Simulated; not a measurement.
# Tl2S: squeezing one contact

An exercise on one series of results from a longer session: the logs are not shown, and one member is left open.

A COD entry behind a cell of this session may itself be a prediction, so a difference from it is no test against experiment.

Computed with an electronic-structure code (DFT PBE, with the methods named in each step, unless a step's input says otherwise).

2 further runs of the same task are left out: 2 that didn't finish.

## The system as given

Symmetry: P-3m1, No. 164, trigonal system. Conventional cell: a = 4.050 Å, b = 4.050 Å, c = 6.063 Å, α = 90.00°, β = 90.00°, γ = 120.00°. Around Tl (site symmetry 3m) lie 3 S at 2.87 Å. Around S (site symmetry -3m) lie 6 Tl at 2.87 Å.

Structure file:

```
Tl S
1.0
     4.05000    0.00000    0.00000
    -2.02500    3.50740    0.00000
     0.00000    0.00000    6.06333
Tl S
2 1
Cartesian
  0.0000 2.3383 4.4008
  2.0250 1.1691 1.6626
  0.0000 0.0000 0.0000
```

Atoms are numbered in the order of the input: Tl1, Tl2, S3.

Set-up of the first run:

Contents of input.yaml:

```yaml
crystal:
  lattice:
    - [4.05, 0.0, 0.0]
    - [-2.025, 3.5074028853, 0.0]
    - [0.0, 0.0, 6.0633333333]
  atoms:
    - { symbol: Tl, position: [0.3333333333, 0.6666666667, 0.7258] }
    - { symbol: Tl, position: [0.6666666667, 0.3333333333, 0.2742] }
    - { symbol: S, position: [0.0, 0.0, 0.0] }
kpoints:
  mp_grid: { grid: [7, 7, 4] }
scf:
  occupations: { method: fermi_dirac, width: 0.03 }
hamiltonian:
  xc: pbe
  pseudopotentials: { kind: paw }
output:
  forces: true
  stress: true
  eigenvalues: true
  efg: { contact_densities: true }
  populations: true
```

Command:

```console
dft run input.yaml --threads 1 --pin off --max-ram 3072MiB --backend cpu --events-out ev --progress --plain --runs-dir out
```

Steps of the session up to this table: Shortest bond scaled by 1, PAW; Shortest bond scaled by 0.94, PAW; Shortest bond scaled by 0.7, PAW; Shortest bond scaled by 0.64, PAW; Shortest bond scaled by 0.58, PAW; Shortest bond scaled by 0.58, PAW (level accurate).

One of the session's tables, all rows but one given; the rest of the session is left out.

```
              method  length (Å)  F from the given length (eV/cell)  force along the bond (eV/Å)  pressure (GPa)  largest force (eV/Å)
                 PAW       1.664                             11.572                       44.804           49.76                45.047
                 PAW       1.836                                  ?                            ?               ?                     ?
                 PAW       2.008                              2.921                       12.231           18.44                12.421
                 PAW       2.697                              0.047                        0.540            4.23                 0.640
                 PAW       2.869                              0.000                        0.052            3.49                 0.178
PAW (level accurate)       1.664                                  –                       44.653           49.62                44.898
```

Q: Estimate the row for PAW, 1.836 from the others.

The run gave: F from the given length (eV/cell): 5.890; force along the bond (eV/Å): 23.461; pressure (GPa): 30.05; largest force (eV/Å): 23.681.

Limits of these values: Warnings in the runs' records: gradients without spin orbit, written density without core change.

Run times: 6 timed runs behind this (inputs of 3 atoms) took 3.4 to 21 s of wall time each (median 12 s), on one thread of Intel Xeon Platinum 8488C (Sapphire Rapids). The hosts were shared, and the program was a development build.
